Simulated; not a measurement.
SiRu: rattling a relaxed structure

It was relaxed at this level from a Materials Project cell.

All numbers below come from an electronic-structure code, DFT PBE, scalar-relativistic, plane waves, PAW. Cutoff 420 eV; k points 8×8×8 on the computed 8-atom cell (Γ-centred); Gaussian smearing, width 0.01 eV; no spin polarisation.

The cell below (8 atoms, space group P2_13 (No. 198)) is relaxed within its symmetry.

```yaml
crystal:
  lattice:
    - [4.73636, 0.00000, 0.00000]
    - [0.00000, 4.73636, 0.00000]
    - [0.00000, 0.00000, 4.73636]
  atoms:
    - { symbol: Si, position: [0.16250, 0.33750, 0.66250] }
    - { symbol: Si, position: [0.33750, 0.66250, 0.16250] }
    - { symbol: Si, position: [0.66250, 0.16250, 0.33750] }
    - { symbol: Si, position: [0.83750, 0.83750, 0.83750] }
    - { symbol: Ru, position: [0.87094, 0.62906, 0.37094] }
    - { symbol: Ru, position: [0.62906, 0.37094, 0.87094] }
    - { symbol: Ru, position: [0.37094, 0.87094, 0.62906] }
    - { symbol: Ru, position: [0.12906, 0.12906, 0.12906] }
```

For the test it was strained at random (σ = 1.5 % a component), the atoms were moved at random (σ = 0.10 Å), and all was relaxed again on a coarse 6×6×6 mesh (in the run’s order of axes) with 0.20 eV smearing, with no symmetry imposed.

Task: Does it come back?

Result: It returns, within 1 meV/atom of the unmoved cell on that mesh and with the same symmetry when read at 0.1 Å. So it is stable against the distortions that fit this cell and that this random move excites. Modes that don't fit the cell aren't tested.

Wall-clock times with 8 atoms in the input, where recorded: PBE single point, 5.7 s; PBE cell relaxation (2 runs), 26 s to 3.2 min each. They ran on one thread of Intel Xeon Platinum 8488C (Sapphire Rapids). Launch command: `dft run input.yaml --threads 1 --pin off --max-ram 2560MiB --backend cpu --events-out ev --progress --plain --runs-dir out`. The times give a sense of scale, and aren't a controlled comparison. The hosts were shared, so the times are rough. The program was a development build.
